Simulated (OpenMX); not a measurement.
**CdO: band structure with LDA**

CdO:

```xyz
4
Lattice="3.6439 0.0000 0.0000 -1.8219 3.1557 0.0000 0.0000 0.0000 5.7285" Properties=species:S:1:pos:R:3 pbc="T T T"
Cd    0.0000    2.1038    5.7208
Cd    1.8219    1.0519    2.8566
O     0.0000    2.1038    2.2126
O     1.8219    1.0519    5.0768
```

Measurements of this composition are mostly on another form, of space group No. 225.

```json
{"Program": "OpenMX 3.8.5", "Task": "band structure", "Functional": "LDA", "Potentials or basis": "OpenMX 2013 LDA set, Cd7.0-s3p2d2, O6.0-s2p2d1, grid cutoff 500 Ry", "k mesh": "7 × 7 × 5", "Occupations": "fermi-dirac, width 0.05 eV", "Spin": "no spin polarisation", "Mixing scheme": "rmm-diisk", "SCF threshold": "1e-08 Ha", "Solver": "band", "Max SCF cycles": "100"}
```

The pressure is -5.4 GPa, the largest force is 0.058 eV/Å and the band gap along the path is none (metal or under the smearing width). The mulliken charges are Cd +0.47; O -0.47 e.

Forces on the atoms (eV/Å):
```
Cd   0.000  0.004  0.039
Cd   0.000 -0.004  0.055
O    0.000  0.004 -0.058
O    0.000 -0.004 -0.052
```

Levels at the corners of the path, in eV from the Fermi level:
```
point  band 15  band 16  band 17  band 18  band 19  band 20  band 21  band 22
    Γ    -0.74    -0.32    -0.08    -0.08    -0.07     3.96     6.52    11.49
    M    -2.45    -2.00    -1.09    -0.86     4.35     5.54     6.91     6.94
    K    -3.34    -1.65    -1.65    -1.59     5.90     5.90     6.62     7.32
    Γ    -0.74    -0.32    -0.08    -0.08    -0.07     3.96     6.52    11.49
    A    -0.41    -0.41    -0.41    -0.41     2.24     2.24     8.91     8.91
    L    -1.39    -1.39    -1.16    -1.16     4.70     4.70     6.45     6.45
    H    -2.42    -2.42    -1.04    -1.04     6.45     6.45     6.84     6.84
  A|L    -0.41    -0.41    -0.41    -0.41     2.24     2.24     8.91     8.91
  M|K    -2.45    -2.00    -1.09    -0.86     4.35     5.54     6.91     6.94
    H    -2.42    -2.42    -1.04    -1.04     6.45     6.45     6.84     6.84
```

Run time: 2.2 min on 1 thread of Arm Neoverse V1, on a shared host, peak memory 1.1 GiB.

Caveat: Mulliken charges move with the basis; the basis of atomic orbitals isn't converged, which shifts pressures, moduli and gaps.
